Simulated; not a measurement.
# InGaN2 (P3m1): notebook, part 2 of 2

Earlier steps stand in the parts before.

**4. Single point, LDA, 13.33 Å³/atom (volume scaled by 0.96)**

input.yaml reads:

```yaml
crystal:
  lattice:
    - [3.3533462465, 0.0, 0.0]
    - [-1.6766731233, 2.9040830372, 0.0]
    - [0.0, 0.0, 5.476582005]
  atoms:
    - { symbol: In, position: [0.0, 0.0, 0.998402] }
    - { symbol: Ga, position: [0.6666666667, 0.3333333333, 0.495356] }
    - { symbol: "N", position: [0.0, 0.0, 0.602224] }
    - { symbol: "N", position: [0.6666666667, 0.3333333333, 0.145617] }
hamiltonian:
  xc: lda
  pseudopotentials: { kind: paw }
kpoints:
  mp_grid: { grid: [9, 9, 5] }
scf:
  occupations: { method: fermi_dirac, width: 0.05 }
output:
  forces: true
  stress: true
  eigenvalues: true
```

Command:

```sh
> dft run input.yaml --threads 2 --pin off --max-ram 5632MiB --backend cpu --events-out ev --progress --plain --runs-dir out
```

Run time: 1.4 s. Hardware: 2 threads of Intel Xeon 6975P-C (Granite Rapids), shared host; peak memory 0.4 GiB.

The run converged. Its results:

```yaml
Free_energy: -9912.8136 eV
Pressure: -3.7 GPa
Largest_force: 0.067 eV/Å
Band_gap_on_the_k_mesh: 0.40 eV, direct
```

Caveat: odd divisions of the mesh miss points on the zone boundary, where band edges often lie, so the gap on the mesh can be too wide; the pressure holds a Pulay correction of +0.5 GPa for the finite cutoff; spin-orbit coupling is left out, which moves the levels of the heavy elements; the PAW data sets come from PBE, with cores solved anew for the run's functional, which leaves a small shift of forces and pressure.

**5. Single point, LDA, 13.61 Å³/atom (volume scaled by 0.98)**

input.yaml, as its differences from that of step 4:

```diff
@@ -2,5 +2,5 @@
   lattice:
-    - [3.3533462465, 0.0, 0.0]
-    - [-1.6766731233, 2.9040830372, 0.0]
-    - [0.0, 0.0, 5.476582005]
+    - [3.3764735032, 0.0, 0.0]
+    - [-1.6882367516, 2.924111829, 0.0]
+    - [0.0, 0.0, 5.5143527297]
   atoms:
@@ -21 +21,5 @@
   eigenvalues: true
+  write_density: true
+  write_potential: true
+  elf: true
+  volumetric_format: npy
```

Command:

```sh
> dft run input.yaml --threads 2 --pin off --max-ram 5632MiB --backend cpu --events-out ev --progress --plain --runs-dir out
```

Wall time 1.9 s (2 threads of Intel Xeon 6975P-C (Granite Rapids), shared host); peak memory 0.41 GiB.

It converged, with:

- Free energy: -9912.7772 eV
- Pressure: -6.7 GPa
- Largest force: 0.043 eV/Å
- Band gap on the k mesh: 0.31 eV, direct

Caveat: odd divisions of the mesh miss points on the zone boundary, where band edges often lie, so the gap on the mesh can be too wide; the pressure holds a Pulay correction of +0.5 GPa for the finite cutoff; spin-orbit coupling is left out, which moves the levels of the heavy elements; the PAW data sets come from PBE, with cores solved anew for the run's functional, which leaves a small shift of forces and pressure.

**6. Single point, LDA, 13.89 Å³/atom**

input.yaml, as its differences from that of step 5:

```diff
@@ -2,5 +2,5 @@
   lattice:
-    - [3.3764735032, 0.0, 0.0]
-    - [-1.6882367516, 2.924111829, 0.0]
-    - [0.0, 0.0, 5.5143527297]
+    - [3.3992882054, 0.0, 0.0]
+    - [-1.6996441027, 2.9438699407, 0.0]
+    - [0.0, 0.0, 5.551613]
   atoms:
@@ -21,5 +21 @@
   eigenvalues: true
-  write_density: true
-  write_potential: true
-  elf: true
-  volumetric_format: npy
```

Potentials or basis: built-in PAW.

Command:

```sh
> dft run input.yaml --threads 2 --pin off --max-ram 5632MiB --backend cpu --events-out ev --progress --plain --runs-dir out
```

Run time: 1.6 s. Hardware: 2 threads of Intel Xeon 6975P-C (Granite Rapids), shared host; peak memory 0.4 GiB.

The run converged. Its results:

```
Free energy            : -9912.7213 eV
Pressure               : -9.4 GPa
Largest force          : 0.063 eV/Å
Band gap on the k mesh : 0.22 eV, direct
```

Caveat: odd divisions of the mesh miss points on the zone boundary, where band edges often lie, so the gap on the mesh can be too wide; the pressure holds a Pulay correction of +0.5 GPa for the finite cutoff; spin-orbit coupling is left out, which moves the levels of the heavy elements; the PAW data sets come from PBE, with cores solved anew for the run's functional, which leaves a small shift of forces and pressure.

**7. Single point, LDA, 14.17 Å³/atom (volume scaled by 1.02)**

input.yaml, as its differences from that of step 6:

```diff
@@ -2,5 +2,5 @@
   lattice:
-    - [3.3992882054, 0.0, 0.0]
-    - [-1.6996441027, 2.9438699407, 0.0]
-    - [0.0, 0.0, 5.551613]
+    - [3.4218007039, 0.0, 0.0]
+    - [-1.7109003519, 2.9633663363, 0.0]
+    - [0.0, 0.0, 5.5883797205]
   atoms:
@@ -21 +21,5 @@
   eigenvalues: true
+  write_density: true
+  write_potential: true
+  elf: true
+  volumetric_format: npy
```

Command:

```sh
> dft run input.yaml --threads 2 --pin off --max-ram 5632MiB --backend cpu --events-out ev --progress --plain --runs-dir out
```

Run time: 2.2 s. Hardware: 2 threads of Intel Xeon 6975P-C (Granite Rapids), shared host; peak memory 0.41 GiB.

Results (log left out):

- Free energy: -9912.6481 eV
- Pressure: -11.7 GPa
- Largest force: 0.116 eV/Å
- Band gap on the k mesh: 0.14 eV, direct

Caveat: odd divisions of the mesh miss points on the zone boundary, where band edges often lie, so the gap on the mesh can be too wide; the pressure holds a Pulay correction of +0.5 GPa for the finite cutoff; spin-orbit coupling is left out, which moves the levels of the heavy elements; the PAW data sets come from PBE, with cores solved anew for the run's functional, which leaves a small shift of forces and pressure.

**8. Single point, LDA, 14.44 Å³/atom (volume scaled by 1.04)**

input.yaml, as its differences from that of step 7:

```diff
@@ -2,5 +2,5 @@
   lattice:
-    - [3.4218007039, 0.0, 0.0]
-    - [-1.7109003519, 2.9633663363, 0.0]
-    - [0.0, 0.0, 5.5883797205]
+    - [3.4440208116, 0.0, 0.0]
+    - [-1.7220104058, 2.982609514, 0.0]
+    - [0.0, 0.0, 5.6246689173]
   atoms:
@@ -21,5 +21 @@
   eigenvalues: true
-  write_density: true
-  write_potential: true
-  elf: true
-  volumetric_format: npy
```

Command:

```sh
> dft run input.yaml --threads 2 --pin off --max-ram 5632MiB --backend cpu --events-out ev --progress --plain --runs-dir out
```

It took 1.6 s on 2 threads of Intel Xeon 6975P-C (Granite Rapids), shared host; peak memory 0.41 GiB.

It converged, with:

```
Free energy            : -9912.5593 eV
Pressure               : -13.8 GPa
Largest force          : 0.165 eV/Å
Band gap on the k mesh : none (metal or under the smearing width)
```

Caveat: the pressure holds a Pulay correction of +0.5 GPa for the finite cutoff; the PAW data sets come from PBE, with cores solved anew for the run's functional, which leaves a small shift of forces and pressure.

**9. Single point, LDA, 14.72 Å³/atom (volume scaled by 1.06)**

input.yaml, as its differences from that of step 8:

```diff
@@ -2,5 +2,5 @@
   lattice:
-    - [3.4440208116, 0.0, 0.0]
-    - [-1.7220104058, 2.982609514, 0.0]
-    - [0.0, 0.0, 5.6246689173]
+    - [3.4659578413, 0.0, 0.0]
+    - [-1.7329789207, 3.0016075391, 0.0]
+    - [0.0, 0.0, 5.6604957999]
   atoms:
@@ -21 +21,5 @@
   eigenvalues: true
+  write_density: true
+  write_potential: true
+  elf: true
+  volumetric_format: npy
```

Potentials or basis: built-in PAW.

Command:

```sh
> dft run input.yaml --threads 2 --pin off --max-ram 5632MiB --backend cpu --events-out ev --progress --plain --runs-dir out
```

Wall time 2.1 s (2 threads of Intel Xeon 6975P-C (Granite Rapids), shared host); peak memory 0.41 GiB.

The run converged. Its results:

```yaml
Free_energy: -9912.4572 eV
Pressure: -15.6 GPa
Largest_force: 0.210 eV/Å
Band_gap_on_the_k_mesh: none (metal or under the smearing width)
```

Caveat: the pressure holds a Pulay correction of +0.5 GPa for the finite cutoff; the PAW data sets come from PBE, with cores solved anew for the run's functional, which leaves a small shift of forces and pressure.

**10. Equation of state, LDA**

Potentials or basis: built-in PAW.

No new run: the results of the series are fitted here.

Results:

```yaml
Equilibrium_volume: "13.03 Å³/atom (rough: see the caveat)"
Bulk_modulus_at_fixed_shape_and_positions: 171 GPa (rough)
```

Energy against volume, from the lowest point:
```
volume (Å³/atom)  energy (meV/atom)
          13.056               0.00
          13.333               3.55
          13.611              12.64
          13.889              26.62
          14.167              44.93
          14.444              67.12
          14.722              92.65
```

Caveat: the minimum lies near or beyond the end of the volumes run; the cell was scaled at fixed shape and fractional positions, which overstates the stiffness of a crystal with free parameters, most of all of layers and chains.

**11. Band structure, r2SCAN**

input.yaml reads:

```yaml
crystal:
  lattice:
    - [3.3992882054, 0.0, 0.0]
    - [-1.6996441027, 2.9438699407, 0.0]
    - [0.0, 0.0, 5.551613]
  atoms:
    - { symbol: In, position: [0.0, 0.0, 0.998402] }
    - { symbol: Ga, position: [0.6666666667, 0.3333333333, 0.495356] }
    - { symbol: "N", position: [0.0, 0.0, 0.602224] }
    - { symbol: "N", position: [0.6666666667, 0.3333333333, 0.145617] }
hamiltonian:
  xc: r2scan
  pseudopotentials: { kind: paw }
kpoints:
  mp_grid: { grid: [9, 9, 5] }
  band_path:
    path:
      - [[0.0, 0.0, 0.0], [0.5, 0.0, 0.0], [0.3333333333, 0.3333333333, 0.0], [0.0, 0.0, 0.0], [0.0, 0.0, 0.5], [0.5, 0.0, 0.5], [0.3333333333, 0.3333333333, 0.5], [0.0, 0.0, 0.5]]
      - [[0.5, 0.0, 0.5], [0.5, 0.0, 0.0]]
      - [[0.3333333333, 0.3333333333, 0.0], [0.3333333333, 0.3333333333, 0.5]]
    npoints: 14
scf:
  occupations: { method: fermi_dirac, width: 0.05 }
  n_extra_bands: 10
output:
  forces: true
  stress: true
  eigenvalues: true
  fatbands: false
```

Command:

```sh
> dft run input.yaml --threads 2 --pin off --max-ram 5632MiB --backend cpu --events-out ev --progress --plain --runs-dir out
```

Run time: 7.7 s. Hardware: 2 threads of Intel Xeon 6975P-C (Granite Rapids), shared host; peak memory 0.55 GiB.

It converged, with:

```yaml
Free_energy: -10172.8549 eV
Pressure: -4.8 GPa
Largest_force: 0.053 eV/Å
Band_gap_on_the_k_mesh: 0.54 eV, direct
Band_gap_along_the_path: 0.54 eV, direct
```

Forces in eV/Å, atoms in the order of the input:
```
In   0.000  0.000  0.048
Ga   0.000  0.000 -0.053
N    0.000  0.000  0.022
N    0.000  0.000 -0.017
```

Stress tensor (GPa, compression positive):
```
-4.91  0.00  0.00
 0.00 -4.91  0.00
 0.00  0.00 -4.65
```

Levels at the corners of the path, in eV from the valence-band top:
```
point  band 15  band 16  band 17  band 18  band 19  band 20  band 21  band 22
    Γ    -1.18    -0.28     0.00     0.00     0.54     3.62     8.01     9.55
    M    -3.81    -2.63    -2.05    -0.88     4.37     5.30     5.50     7.98
    K    -4.51    -2.83    -2.61    -2.32     5.07     6.66     6.66     7.98
    Γ    -1.18    -0.28     0.00     0.00     0.54     3.62     8.01     9.55
    A    -0.94    -0.94    -0.26    -0.26     2.86     3.48     7.07     9.13
    L    -2.14    -2.13    -1.56    -1.48     3.69     4.20     6.70     8.37
    H    -3.94    -3.41    -1.76    -1.19     5.71     5.88     6.30     7.57
    A    -0.94    -0.94    -0.26    -0.26     2.86     3.48     7.07     9.13
    L    -2.14    -2.13    -1.56    -1.48     3.69     4.20     6.70     8.37
    M    -3.81    -2.63    -2.05    -0.88     4.37     5.30     5.50     7.98
    K    -4.51    -2.83    -2.61    -2.32     5.07     6.66     6.66     7.98
    H    -3.94    -3.41    -1.76    -1.19     5.71     5.88     6.30     7.57
```

Caveat: spin-orbit coupling is left out, which moves the levels of the heavy elements; the PAW data sets come from PBE, with cores solved anew for the run's functional, which leaves a small shift of forces and pressure. r2SCAN opens gaps a little over a GGA but as a rule still falls short of measured ones.

**12. The runs side by side**

| task | level | cutoff (eV) | points for each segment of the path | gap on the mesh (eV) | pressure (GPa) | largest force (eV/Å) |
| --- | --- | --- | --- | --- | --- | --- |
| band structure | LDA | 420 | 14 | 0.22 | -9.4 | 0.06 |
| equation of state | LDA | 420 | - | - | - | - |
| band structure | r2SCAN | 500 | 14 | 0.54 | -4.8 | 0.05 |

Alike in all rows: potentials or basis built-in PAW; no spin polarisation; cell as given; k mesh 9 × 9 × 5; smearing fermi-dirac 0.05 eV.

Caveats: spin-orbit coupling is left out, which moves the levels of the heavy elements (some runs); the PAW data sets come from PBE, with cores solved anew for the run's functional, which leaves a small shift of forces and pressure (some runs); the minimum lies near or beyond the end of the volumes run (some runs); the cell was scaled at fixed shape and fractional positions, which overstates the stiffness of a crystal with free parameters, most of all of layers and chains (some runs).

Total energies depend on the potentials used, so only differences within one code and one set of settings carry meaning.
